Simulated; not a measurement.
**AlP: from a migration barrier to a jump rate**

Level of theory: DFT PBEsol, scalar-relativistic, plane waves, PAW. The runs took a 420 eV cutoff, a Γ-centred 4×4×4 mesh and Gaussian smearing (0.05 eV). No spin polarisation.

In a supercell of 16 sites an atom of Al jumps into a neighbouring Al vacancy, a = 3.86 Å from site to site in the perfect crystal, with a cell charge of -3 (uniform background, no finite-size correction). A nudged elastic band with 7 inner images puts the highest image 1.811 eV above the start and 1.811 eV above the end. No image climbed, so the top of the path can lie higher. Take it as the barrier; the order of the saddle wasn't checked, and the cell is small.

With an assumed attempt frequency of 10¹³ s⁻¹, how often does the jump happen, and how fast does the vacancy diffuse?

Transition-state theory gives Γ = ν exp(−E/k_BT), and one such jump direction contributes Γa²/6 to the vacancy's diffusion coefficient averaged over directions:

| T (K) | E/k_BT | Γ (1/s) | Γa²/6 (cm²/s) |
| --- | --- | --- | --- |
| 300 | 70.1 | 3.7 × 10^-18 | 9.2 × 10^-34 |
| 600 | 35.0 | 6.1 × 10^-3 | 1.5 × 10^-18 |
| 1000 | 21.0 | 7.4 × 10^3 | 1.8 × 10^-12 |
| 1500 | 14.0 | 8.2 × 10^6 | 2.0 × 10^-9 |

The rate reaches one jump a second at T = E/(k_B ln 10¹³) = 702 K. The number of equivalent jumps multiplies D if they link up through the crystal; a hop between two sites alone gives no long-range diffusion, which then waits on a higher barrier. In either case the atoms' own diffusion carries the vacancy concentration and a correlation factor besides. Rows above the melting point are formal, and so are rows where E/k_BT falls under about 3, since the theory needs rare jumps.

How much does an error of 0.1 eV in the barrier matter?

It multiplies the rate by exp(0.1 eV/k_BT): 48 at 300 K and 3.2 at 1000 K, more than the usual doubt about ν at low temperature.

Cost: 1 run of about 68 core-minutes, on Intel Xeon Platinum 8259CL (Skylake/Cascade Lake) (shared hosts).